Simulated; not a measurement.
**Response of ThP to small distortions**

```
CELL_PARAMETERS angstrom
0.00000 2.91350 2.91350
2.91350 0.00000 2.91350
2.91350 2.91350 0.00000
ATOMIC_POSITIONS crystal
Th 0.00000 0.00000 0.00000
P 0.50000 0.50000 0.50000
```

Atoms are numbered in the order listed.

The cell is COD entry 2300553, as deposited and not checked against the literature; nothing was relaxed.

No spin–orbit coupling, which matters for the heavy atoms here.

Level of theory: DFT, PBE, all-electron LAPW, scalar-relativistic.

The runs use a Γ-centred 12×12×12 k mesh, Fermi–Dirac smearing of 0.03 eV, basis error target 0.25 meV/atom, no spin polarisation.

The unchanged cell is at 1.80 GPa, so energy changes include a term −P ΔV where the volume moves.

In a metal, stresses and small energies carry noise from the k mesh.

x, y and z are the Cartesian axes of the cell as listed; fractional coordinates follow a strain, and an engineering shear is twice the off-diagonal strain component.

**Question.** With this change (x and y strained by -1 %, z held), what becomes of the energy and stress?

**Answer.** Energy change +11 meV/atom; stress change (xx, yy, zz, yz, xz, xy) 3.46, 3.46, 0.72, 0.00, 0.00, 0.00 GPa, compression positive.

**Question.** With this change (z strained by -4 % at fixed volume), what becomes of the energy and stress?

**Answer.** Energy change +53 meV/atom; stress change (xx, yy, zz, yz, xz, xy) -4.62, -4.62, 12.67, 0.00, 0.00, 0.00 GPa, compression positive.

**Question.** With this change (atom 1 (Th) moved by (0.0566, 0.0566, 0.0000) Å), what becomes of the energy and stress and forces?

**Answer.** Energy change +13 meV/atom; stress change (xx, yy, zz, yz, xz, xy) 0.35, 0.35, -0.01, 0.00, 0.00, -0.10 GPa, compression positive; change of the force on Th1 (-0.459, -0.459, 0.000) eV/Å.

**Question.** What force constant does this one finite step give for Th1 along its displacement (all its periodic images move with it)?

**Answer.** k = −ΔF·u/|u|² = 8.11 eV/Å², so the force pulls the atom back.

Time and hardware: 4 timed runs behind this (inputs of 2 atoms) took 26 to 80 s of wall time each, on one thread of Intel Xeon Platinum 8488C (Sapphire Rapids), where recorded. Launch command of the longest: `dft run input.yaml --threads 1 --pin off --max-ram 2048MiB --backend cpu --events-out ev --progress --plain --runs-dir out`. Some hosts were shared, so the times are rough. The program was a development build.
